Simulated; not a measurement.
# Structure search for Ge2Mo

These are results of an electronic-structure code, DFT PBE, scalar-relativistic, plane waves, PAW, not measurements. Settings: cutoff 420 eV, Γ-centred meshes spaced at most about 0.3 Å⁻¹, and about 0.25 Å⁻¹ or finer for metals (2π included), Gaussian smearing. No spin polarisation.

Formation energies are uncorrected and refer to the elements' standard structures at the same level.

All energies are static (0 K, no zero-point motion). Only the structures computed here compete, so a lower one can exist.

Invented guesses and database cells were relaxed alike, and ends that match in structure were merged. ΔE counts from the first row. Coordination counts Ge atoms around Mo (those within 1.25 times the shortest such distance or 1.15 times the sum of covalent radii; a plus sign parts nearer from farther groups). The ends were matched against large subsets of the Crystallography Open Database and the Materials Project, so a missing match doesn't prove that a structure is unreported.

| # | reached from | type and space group | atoms | Å³/atom | coordination | ΔE (meV/atom) | gap on mesh (eV) | in databases |
| --- | --- | --- | --- | --- | --- | --- | --- | --- |
| 1 | a cell as deposited in COD | Pnma (No. 62) | 12 | 16.0 | Mo 9 | 0 | 0.00 | COD |
| 2 | a Materials Project cell | MoSi2 (C11b), I4/mmm (No. 139) | 3 | 15.4 | Mo 10 | 21 | 0.00 | Materials Project |
| 3 | random cell | P4/nmm (No. 129) | 6 | 17.9 | Mo 8 | 229 | 0.00 | no match |
| 4 | WSe2 type (P6_3/mmc) | P6_3/mmc (No. 194) | 6 | 18.5 | Mo 6 | 451 | 0.00 | no match |
| 5 | anatase type (I4_1/amd) | I4_1/amd (No. 141) | 6 | 18.9 | Mo 6 | 483 | 0.00 | no match |
| 6 | fluorite type (Fm-3m) | anti-fluorite, Fm-3m (No. 225) | 3 | 18.9 | Mo 8 | 634 | 0.00 | no match |
| 7 | cubic Laves (C15) type (Fd-3m) | cubic Laves (C15), Fd-3m (No. 227) | 6 | 16.8 | Mo 12 | 1036 | 0.00 | no match |
| 8 | random cell | P6/mmm (No. 191) | 6 | 28.0 | Mo 1+6 | 1225 | 0.00 | no match |

The lowest: Space group Pnma (No. 62), orthorhombic, a = 6.401 Å, b = 3.477 Å, c = 8.638 Å. Around Ge on its first site lie 2 Ge at 2.56 Å, 4 Mo at 2.59–2.71 Å, 2 Ge at 2.72 Å and 1 Ge at 3.11 Å; Ge on its second site has 4 Mo at 2.67–2.71 Å, 2 Ge at 2.72 Å, 1 Mo at 2.89 Å and 3 Ge at 2.98–3.11 Å; around Mo lie 8 Ge at 2.59–2.71 Å and 1 Ge at 2.89 Å. Its energy over the elements is −0.16 eV/atom. It is a structure that the Crystallography Open Database (COD) lists.

```
CELL_PARAMETERS angstrom
6.40106 0.00000 0.00000
0.00000 3.47740 0.00000
0.00000 0.00000 8.63812
ATOMIC_POSITIONS crystal
Ge 0.86401 0.25000 0.04092
Ge 0.63599 0.75000 0.54092
Ge 0.36401 0.25000 0.45908
Ge 0.13599 0.75000 0.95908
Ge 0.93876 0.25000 0.63275
Ge 0.56124 0.75000 0.13275
Ge 0.43876 0.25000 0.86725
Ge 0.06124 0.75000 0.36725
Mo 0.24943 0.25000 0.17109
Mo 0.25057 0.75000 0.67109
Mo 0.74943 0.25000 0.32891
Mo 0.75057 0.75000 0.82891
```

The second: Space group I4/mmm (No. 139), tetragonal, a = 3.337 Å, c = 8.287 Å. Around Ge lie 5 Ge at 2.68–2.78 Å, 5 Mo at 2.71–2.80 Å and 4 Ge at 3.34 Å; Mo is surrounded by 10 Ge at 2.71–2.80 Å and 4 Mo at 3.34 Å. Counting Ge atoms around Mo, the first has Mo 9 and the second has Mo 10. The first holds Ge–Ge chains (shortest 2.56 Å); in the second the shortest Ge–Ge distance is 2.68 Å, near bonding range too. Cells relaxed within their symmetry can be saddle points.

```
Ge Mo
1.0
    -1.66831    1.66831    4.14360
     1.66831   -1.66831    4.14360
     1.66831    1.66831   -4.14360
Ge Mo
2 1
Direct
  0.66168 0.66168 0.00000
  0.33831 0.33831 0.00000
  0.00000 0.00000 0.00000
```

Some candidate types were left out of the draw beforehand, so a known form may be missing.
